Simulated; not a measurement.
Input of a run:

The input input.yaml:

```yaml
crystal:
  lattice:
    - [1.654122, -2.341613, 0.0]
    - [1.654122, 2.341613, 0.0]
    - [0.0, 0.0, 4.162423]
  atoms:
    - { symbol: Ta, position: [0.5, 0.5, 0.5] }
    - { symbol: Ru, position: [0.0, 0.0, 0.0] }
hamiltonian:
  xc: pbesol
  pseudopotentials: { kind: paw }
kpoints:
  mp_grid: { grid: [10, 10, 7] }
  band_path:
    path:
      - [[0.0, 0.0, 0.0], [0.374751232, 0.374751232, 0.0], [0.0, 0.5, 0.0], [0.0, 0.5, 0.5], [0.374751232, 0.374751232, 0.5], [0.0, 0.0, 0.5], [0.0, 0.0, 0.0], [-0.5, 0.5, 0.0], [-0.374751232, 0.625248768, 0.0], [-0.374751232, 0.625248768, 0.5], [-0.5, 0.5, 0.5], [-0.5, 0.5, 0.0]]
      - [[0.0, 0.0, 0.5], [-0.5, 0.5, 0.5]]
    npoints: 14
scf:
  occupations: { method: fermi_dirac, width: 0.05 }
  n_extra_bands: 6
output:
  forces: true
  stress: true
  eigenvalues: true
  fatbands: false
  write_density: true
  write_potential: true
  elf: true
  volumetric_format: npy
```

Potentials or basis: built-in PAW.

Command:

```sh
$ dft run input.yaml --threads 2 --pin off --max-ram 5632MiB --backend cpu --events-out ev --progress --plain --runs-dir out
```

(1) Predict the band gap on the k mesh.

(2) Predict the pressure.

## Answers

(1) none (metal or under the smearing width).

(2) -8.7 GPa.

Caveat: spin-orbit coupling is left out, which moves the levels of the heavy elements; the PAW data sets come from PBE, with cores solved anew for the run's functional, which leaves a small shift of forces and pressure.

Cost: the PBEsol band structure behind this (2 atoms in its input) took 4.1 s of wall time on 2 threads of Arm Neoverse V1, with a peak memory of 0.39 GiB. The host was shared with other jobs. The program was a development build.
